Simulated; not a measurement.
Crystal: BN.

```
N B
1.0
     2.55394    0.00000    0.00000
    -1.27697    2.21178    0.00000
     0.00000    0.00000    4.22685
N B
2 2
Cartesian
  0.0000 1.4745 0.5295
  1.2770 0.7373 2.6430
  0.0000 1.4745 2.1123
  1.2770 0.7373 4.2257
```

Measurements of this composition are mostly on another form, of space group No. 194.

Base run:

| Item | Value |
| --- | --- |
| Program | unnamed code |
| Functional | r2SCAN |
| Potentials or basis | all-electron LAPW, scalar-relativistic |
| Cutoff | 409 eV (chosen from the basis error) |
| Basis error allowed | 0.002 eV/atom |
| k mesh | 12 × 12 × 6 |
| Occupations | fermi-dirac, width 0.05 eV |
| Spin | no spin polarisation |

Its results: band gap on the k mesh 5.74 eV, indirect (least direct gap 8.93 eV); pressure -4.7 GPa; largest force 0.025 eV/Å.

**Question.** After a change of settings the same cell gave: band gap on the k mesh 5.20 eV, indirect (least direct gap 8.24 eV); pressure 0.0 GPa; largest force 0.017 eV/Å. Which change was it?
A. functional from r2SCAN to PBEsol
B. functional from r2SCAN to PBE
C. functional from r2SCAN to LDA

**Answer.** B.

r2SCAN gives the wider gap, since meta-GGAs in the generalised Kohn-Sham scheme recover part of the derivative discontinuity.

Wall-clock times with 4 atoms in the input: LDA band structure, 14 s; PBE band structure, 14 s; PBEsol band structure, 14 s; r2SCAN band structure, 15 s. They ran on 2 threads of Arm Neoverse V1. This isn't a like-for-like benchmark. The hosts were shared with other jobs. The program was a development build.
